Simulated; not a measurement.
Input and command of a calculation (plane waves; scalar-relativistic PAW potentials unless the input names others):

```yaml
crystal:
  lattice:
    - [4.0070700838, 0.0, 0.0]
    - [0.0, 4.0070700838, 0.0]
    - [0.0, 0.0, 4.0070700838]
  atoms:
    - { symbol: Hf, position: [0.0, 0.0, 0.0] }
    - { symbol: Ir, position: [0.0, 0.5, 0.5] }
    - { symbol: Ir, position: [0.5, 0.0, 0.5] }
    - { symbol: Ir, position: [0.5, 0.5, 0.0] }
basis:
  ecutwfc: 420
kpoints:
  mp_grid: { grid: [10, 10, 10] }
hamiltonian:
  xc: pbe
  pseudopotentials: { kind: nc }
scf:
  occupations: { method: gaussian, width: 0.1 }
  max_iter: 100
output:
  forces: true
  eigenvalues: true
  stress: true
magnetization:
  spin_polarized: true
  spin_orbit: true
```

```bash
dft run input.yaml --threads 1 --pin off --max-ram 2560MiB --backend cpu --events-out ev --progress --plain --runs-dir out
```

**Question.** What will the program do with this input?

**Answer.** The program refuses it, because of spin-orbit coupling on scalar files and without noncollinear: true (magnetization: not typed → {"spin_polarized": true, "spin_orbit": true}; hamiltonian.pseudopotentials: not typed → {"kind": "nc"}). Without those keys it is accepted.

Abridged log:
```
Error: 2 input errors — fix all and re-run
  1. inconsistent input (magnetization.spin_orbit, magnetization.noncollinear): true requires noncollinear: true — spin–orbit coupling acts on 2-spinor wavefunctions; set both flags
  2. inconsistent input (magnetization.spin_orbit, hamiltonian.pseudopotentials.kind): true requires a fully-relativistic hamiltonian.pseudopotentials.kind (nc_fr or paw_fr), or kind: all_electron without datasets and paw, which then solves Dirac's equation on LAPW. paw_fr resolves this project's PAW files (source: dft) by j as it reads them
```